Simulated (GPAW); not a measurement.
Set up this calculation in GPAW 26.7.0, as an ASE script.

```
Task                : single point
Functional          : PBEsol
Potentials or basis : PAW data sets generated in the run's folder for this functional
Cutoff              : 450 eV
Basis               : pw
k mesh              : 6 × 6 × 6
Occupations         : fermi-dirac, width 0.05 eV
Spin                : no spin polarisation
Maxiter             : 80
```

The system is HgS.

```xyz
2
Lattice="0.0000 2.9259 2.9259 2.9259 0.0000 2.9259 2.9259 2.9259 0.0000" Properties=species:S:1:pos:R:3 pbc="T T T"
Hg    0.0000    0.0000    0.0000
S     4.3888    4.3888    4.3888
```

Measurements of this composition are mostly on another form, of space group No. 152.

These files were run (other wordings do the same):

run.py

```python
from ase import Atoms
from ase.dft.bandgap import bandgap
from ase.io import write
from ase.units import GPa
from gpaw import GPAW, PW, setup_paths

setup_paths.insert(0, '.')

atoms = Atoms(['Hg', 'S'],
              cell=[[0.0, 2.92585, 2.92585],
                    [2.92585, 0.0, 2.92585],
                    [2.92585, 2.92585, 0.0]],
              scaled_positions=[[0.0, 0.0, 0.0],
                                [0.75, 0.75, 0.75]],
              pbc=True)

calc = GPAW(mode=PW(450),
            xc='PBEsol',
            kpts={'size': (6, 6, 6), 'gamma': True},
            occupations={'name': 'fermi-dirac', 'width': 0.05},
            nbands=18,
            convergence={'density': 1e-05, 'energy': 1e-05},
            maxiter=80,
            txt='gpaw.txt')
atoms.calc = calc
energy = atoms.get_potential_energy()
forces = atoms.get_forces()
stress = atoms.get_stress()
calc.write('gs.gpw')
write('result.traj', atoms)
print(f'Energy: {energy:.6f} eV')
print('Forces (eV/A):')
print(forces.round(4))
print('Stress (GPa):', (stress / GPa).round(3))
print('Fermi level:', round(calc.get_fermi_level(), 4), 'eV')
print(f'Gap: {bandgap(calc)[0]:.4f} eV, direct: {bandgap(calc, direct=True)[0]:.4f} eV')
```

Potentials or basis: PAW data sets generated in the run's folder for this functional, pw.

Command:

```bash
$ gpaw-setup -f PBEsol Hg S
$ OMP_NUM_THREADS=1 python run.py
```

Results of the run:

```
Pressure               : 1.0 GPa
Band gap on the k mesh : none (metal or under the smearing width)
```

Caveat: the cutoff is short for stress and forces, so pressures can be off by a GPa or more.

Wall time 12 s on 1 thread of Arm Neoverse V2 (shared host), peak memory 0.13 GiB.
